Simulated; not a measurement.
The cell is the one relaxed in the Materials Project (mp-1476), not relaxed further here; entries there can be hypothetical.

Input and log of a run on ScS: DFT, PBE, PAW with the program's default frozen-core files, scalar-relativistic.

```yaml
crystal:
  lattice:
    - [0.0, 2.6087854578, 2.6087854578]
    - [2.6087854578, 0.0, 2.6087854578]
    - [2.6087854578, 2.6087854578, 0.0]
  atoms:
    - { symbol: Sc, position: [0.5, 0.5, 0.5] }
    - { symbol: S, position: [0.0, 0.0, 0.0] }
kpoints:
  mp_grid: { grid: [11, 11, 11] }
  band_path:
    path:
      - [0.0, 0.0, 0.0]
      - [0.5, 0.0, 0.5]
      - [0.625, 0.25, 0.625]
      - [0.375, 0.375, 0.75]
      - [0.0, 0.0, 0.0]
      - [0.5, 0.5, 0.5]
      - [0.5, 0.25, 0.75]
      - [0.5, 0.0, 0.5]
    npoints: 8
scf:
  occupations: { method: fermi_dirac, width: 0.05 }
hamiltonian:
  xc: pbe
  pseudopotentials: { kind: paw }
output:
  forces: true
  stress: true
  eigenvalues: true
  efg: { contact_densities: true }
  populations: true
  bader: true
  dos: { projected: true, de: 0.2, e_range: [-14, 8] }
```

The log:

```
Engine: dft
Pseudopotentials: kind: paw
Pseudopotential: Sc, paw, valence charge 11, recommended cutoff 420 eV (normal)
Pseudopotential: S, paw, valence charge 6, recommended cutoff 420 eV (normal)
Functional definition: PBE
  parameter kappa = 0.804
  parameter beta = 0.06672455060314922
  exchange = pbe_x(kappa = kappa, mu = beta*pi^2/3)
  correlation = pbe_c(beta = beta)
Crystal: 2 atoms, lattice volume = 35.510 Å³
Basis set: ecut = 420 eV, 725 PW (Γ), exchange–correlation on 50×50×50 points (8 copies of the dense FFT grid, shifted against one another)
Bands: 13, of which v1, the nominal top of the filled ones, is band 9 counted from 1 (8 counted from 0)
Symmetry: 48 space group operations
Space group: Fm-3m (ITA 225), of the structure as read, at distance tolerance 3.3e-5 Å
k-points: 56 of 1331
Non-local potential: Sc, projectors of the file, l = 0: 3, l = 1: 2, l = 2: 3, l = 3: 1
Non-local potential: S, projectors of the file, l = 0: 2, l = 1: 2, l = 2: 2
PAW form: soft (Blöchl's): semilocal exchange-correlation on the pseudo side does not see the compensation charge
PAW one-centre angular grid: Sc, 590 points (default); XC on 64 Gauss nodes
PAW one-centre angular grid: S, 110 points (default); XC on 64 Gauss nodes
Initial density: superposition of atomic densities (neutral atoms: chi_scale 0, normalization atom), corrected by the library's trained network
Initial wavefunctions: pseudopotential atomic-orbital guess
Functional: x = pbe(κ = 0.804, μ = 0.2195149727645171), c = pbe(β = 0.06672455060314922)
SCF iter   1: F=—  HF=-3041.648167 eV  |F-HF|=—  |Δ(HF+E_count)|=         —  Δρ=7.93e-4  dr2=1.36e-4  ethr=1.77e-3  ⟨swp⟩=6.3  Hψ=8657  notcnv=0
automatic band count: the SCF goes on with 17 bands, as 13 were too few: the levels above may hold too much charge
preconditioner: auto → Kerker (q_TF=auto, 2.413 Å⁻¹)  [metal: Δε(μ)=0.001 eV  Ē_g=11.143 eV  σ=0.050 eV  W_gap=0.00  n_scr=14 (ndim 8)  ℏωp=18.7 eV  f_vac=0.000  D(μ)=1.20/eV (n_scr^D=14)]
SCF iter   2: F=—  HF=-3041.647519 eV  |F-HF|=—  |Δ(HF+E_count)|=   6.48e-4  Δρ=4.60e-4  dr2=7.64e-5  ethr=8.00e-7  ⟨swp⟩=2.1  Hψ=1841  notcnv=0  defer=2
SCF iter   3: F=—  HF=-3041.647514 eV  |F-HF|=—  |Δ(HF+E_count)|=   5.29e-6  Δρ=2.20e-4  dr2=1.03e-5  ethr=4.50e-7  ⟨swp⟩=2.0  Hψ=994  notcnv=0  defer=2
SCF iter   4: F=—  HF=-3041.647530 eV  |F-HF|=—  |Δ(HF+E_count)|=   1.65e-5  Δρ=5.13e-5  dr2=9.44e-7  ethr=6.05e-8  ⟨swp⟩=2.3  Hψ=1138  notcnv=0  defer=2
iter 5 did not close the SCF: its close was put off for the readings that it lacked (scf_convergence_deferred on its scf_iter line)
SCF iter   5: F=-3041.647531 eV  HF=-3041.647531 eV  |F-HF|=3.40e-8  |Δ(HF+E_count)|=   3.03e-7  Δρ=1.18e-5  dr2=3.64e-8  ethr=5.55e-9  ⟨swp⟩=2.1  Hψ=1057  notcnv=0  defer=2
SCF iter   6: F=-3041.647531 eV  HF=-3041.647531 eV  |F-HF|=3.13e-9  |Δ(HF+E_count)|=   3.96e-8  Δρ=3.36e-6  dr2=6.03e-9  ethr=2.14e-10  ⟨swp⟩=4.1  Hψ=3530  notcnv=0
SCF 1 converged in 6 iterations: F = -3041.647531 eV  dr2 = 6.03e-9
  greatest PAW one-centre occupation: 0.998 electrons in one spin orbital (limit 2), on the Sc atom at site 0 (counted from 0), in its partial waves of l = 0
NSCF: frozen V_eff on 57 k-points
SCF converged after 6 iterations
Free energy (F): -3041.647531 eV
Harris-Foulkes:  -3041.647531 eV  (|F-HF|=3.13e-9)
Internal energy: -3041.637648 eV  (E = F + TS)
E sigma→0 (E₀):  -3041.642589 eV
Entropy (-TS):   -0.009883 eV (-4.941 meV/atom)
Fermi energy:    12.089259 eV
--- Per-component energies (eV) ---
  E_band       = -130.813312
  E_kinetic    = 372.842001
  E_local      = -873.741706  (includes V_loc(G=0)·N_el)
  E_nonlocal   = 110.700354
  E_hartree    = 300.500529
  E_xc         = -204.118600
  E_vxc        = -220.259207  (∫ρ·V_xc dr)
  E_paw        = -1556.028648  (= ΣΔE_a)
  E_vpaw       = -121.355937  (= ΣTr[D̂ρ^β])
  E_aug_tail   = 0.000011  (compensation charges beyond the density's cutoff)
  E_ewald      = -1191.791588
  E_smearing   = -0.009883  (= −TS)
  E_closure    = -0.000000  (closes the sum)
  Σ components = -3041.647531   (vs F -3041.647531, Δ=0.00e0)
--- Forces (eV/Å), atoms counted from 1 ---
  atom   1  Sc     0.00000000    -0.00000000     0.00000000
  atom   2  S     -0.00000000     0.00000000     0.00000000
  max |Σ_I F_I| component: 5.53e-29 eV/Å
--- Stress (GPa, compression-positive) ---
        0.029630       0.000000       0.000000
        0.000000       0.029630      -0.000000
        0.000000      -0.000000       0.029630
  P = ⅓ Tr σ = 0.0296 GPa (0.296 kbar)
--- PAW observables at the nuclei: V_zz in 10²¹ V/m², potentials from the cell's mean, atoms counted from 1 ---
  atom   1  Sc V_zz =    +0.000000   η = 0.0000   by run symmetry: forbidden
            electrostatic potential = -2370.401162 V   contact ρ = 48552.734067 e/Å³
  atom   2  S  V_zz =    -0.000000   η = 0.0000   by run symmetry: forbidden
            electrostatic potential = -1636.219706 V   contact ρ = 19763.614787 e/Å³
--- Band table (eV; the first three rows and the last of 56) ---
  k-point 0: bands = ["-38.2994", "-16.9058", "-16.9058", "-16.9058", "-3.3990", "9.0676", "9.0676", "9.0676", "11.7893", "11.7893", "11.7893", "12.2709", "12.2709", "14.4797", "20.6676", "22.1576", "22.1576"]
  k-point 1: bands = ["-38.2982", "-16.9199", "-16.9070", "-16.9070", "-3.3107", "8.5084", "8.7971", "8.7971", "11.9325", "11.9325", "11.9483", "12.6357", "12.6357", "14.9280", "20.4778", "22.0063", "22.0063"]
  k-point 2: bands = ["-38.2950", "-16.9576", "-16.9104", "-16.9104", "-3.0627", "7.3750", "8.2556", "8.2556", "12.1954", "12.2732", "12.2732", "13.5196", "13.5196", "15.8948", "19.8950", "21.4010", "21.4010"]
  k-point 55: bands = ["-38.2799", "-17.0068", "-17.0021", "-16.9618", "-2.1166", "6.2667", "6.2671", "6.9043", "12.5519", "13.1473", "14.0591", "14.2880", "14.3709", "18.5051", "19.3758", "19.4873", "20.5553"]
--- Löwdin populations: 2 sites ---
  site symbol       q [e]
     0     Sc     10.4660
     1      S      6.4240
  spilling = 0.006474 (of n_electrons = 17.000000)
--- Bader charges: 2 sites ---
  site symbol  charge [e]  shift [e]
     0     Sc      1.5559     0.0006
     1      S     -1.5559     0.0006
  estimated error of the sums over rays = 3.8e-4 e
```

Spin polarisation is left out, and whether a magnetic state lies lower isn't shown here.

Cost: the run behind this (2 atoms in its input) took 10 s on one thread (processor not recorded). The program was a development build.
